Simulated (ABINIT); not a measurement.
The system is ZrO2.

```
Zr O
1.0
     0.00000    2.54507    2.54507
     2.54507    0.00000    2.54507
     2.54507    2.54507    0.00000
Zr O
1 2
Direct
  0.00000 0.00000 0.00000
  0.75000 0.75000 0.75000
  0.25000 0.25000 0.25000
```

Measurements of this composition are mostly on another form, of space group No. 14.

Base run:

| Quantity | Value |
| --- | --- |
| Program | ABINIT 10.8.3 (patched build) |
| Functional | r2SCAN |
| Potentials or basis | JTH PAW PBE v2.0 |
| Cutoff | 762 eV |
| k mesh | 9 × 9 × 9 |
| Occupations | fermi-dirac, width 0.05 eV |
| Spin | no spin polarisation |

Its results: band gap on the k mesh 3.93 eV, indirect (least direct gap 4.43 eV); pressure -1.2 GPa.

Q: The run is repeated on the same cell with these changes: potentials or basis from JTH PAW PBE v2.0 to unnamed-code NC r2SCAN; cutoff from 762 eV to 1524 eV. What comes out?

A: Band gap on the k mesh 3.93 eV, indirect (least direct gap 4.43 eV); pressure -0.3 GPa.

Caveats: an odd mesh through Γ misses points on the zone boundary, where band edges often lie; the PAW data sets were made with another functional, which shifts forces and pressure a little (some runs).

Run times: of two timed runs behind this (r2SCAN single point; inputs of 3 atoms), the shorter took 19 s of wall time and the longer 2 min, on 4 MPI ranks of AMD EPYC 9R45 (Zen 5). Launch command: `mpirun --bind-to none -np 4 abinit run.abi > log 2>&1`. The hosts were shared with other jobs.
